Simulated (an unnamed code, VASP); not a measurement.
One calculation of CaB2, two programs

Contents of INCAR:

```
  PREC = Accurate
  ENCUT = 520
  EDIFF = 1E-6
  ISMEAR = 0
  SIGMA = 0.1
  LREAL = False
  LASPH = True
  NELM = 100
  ALGO = Normal
  ISIF = 2
  LWAVE = False
  LCHARG = True
  GGA = PE
  LELF = True
  LVHAR = True
  NBANDS = 15
```

KPOINTS

```
regular mesh
0
Gamma
  6 6 6
```

File POSCAR:

```
CaB2
1.0
    3.5420649990      0.0000000000      0.0000000000
   -1.7710324994      3.0675182710      0.0000000000
    0.0000000000      0.0000000000      3.4787660247
Ca B
1 2
Direct
    0.0000000000      0.0000000000      0.0000000000
    0.3333333300      0.6666666700      0.5000000000
    0.6666666700      0.3333333300      0.5000000000
```

Input for the unnamed code:

```yaml
crystal:
  lattice:
    - [3.542064999, 0.0, 0.0]
    - [-1.7710324994, 3.067518271, 0.0]
    - [0.0, 0.0, 3.4787660247]
  atoms:
    - { symbol: Ca, position: [0.0, 0.0, 0.0] }
    - { symbol: B, position: [0.33333333, 0.66666667, 0.5] }
    - { symbol: B, position: [0.66666667, 0.33333333, 0.5] }
basis:
  ecutwfc: 420
kpoints:
  mp_grid: { grid: [6, 6, 6] }
hamiltonian:
  xc: pbe
scf:
  occupations: { method: gaussian, width: 0.1 }
output:
  forces: true
  stress: true
  eigenvalues: true
```

Alike in both runs: task single point; functional PBE; k mesh 6 × 6 × 6; occupations gaussian, width 0.1 eV; no spin polarisation.

|  | VASP | unnamed code |
| --- | --- | --- |
| version | VASP 6.6.1 | unnamed code |
| potentials or method | VASP PAW PBE potentials, release 64 (Ca_sv, B) | scalar-relativistic, plane waves, PAW |
| plane-wave cutoff (eV) | 520 | 420 |
| valence electrons in the cell | 16 | 16 |

```csv
,VASP,unnamed code,unnamed code less VASP
gap on the k mesh at the Fermi level (eV),none,none,-
pressure (GPa),-3.7,-4.1,-0.37
largest component of the traceless stress (GPa),25.06,25.07,+0.010
```

A gap of «none» marks a metal or a gap that the smearing closes.

Time and hardware:

|  | unnamed code | VASP |
| --- | --- | --- |
| wall time | 2 s | not given |
| run on | 1 thread | 1 core |
| processor | not recorded | AMD EPYC 9R45 (Zen 5) |
| launch command | `dft run input.yaml --threads 1 --pin off --max-ram 1331MiB --backend cpu --events-out ev --progress --plain --runs-dir out` | `mpirun -np 1 vasp_std > vasp.out` |

Each time is that of a single run on a shared host, so it is rough. A time includes anything else that the run computed. The unnamed code was a development build.
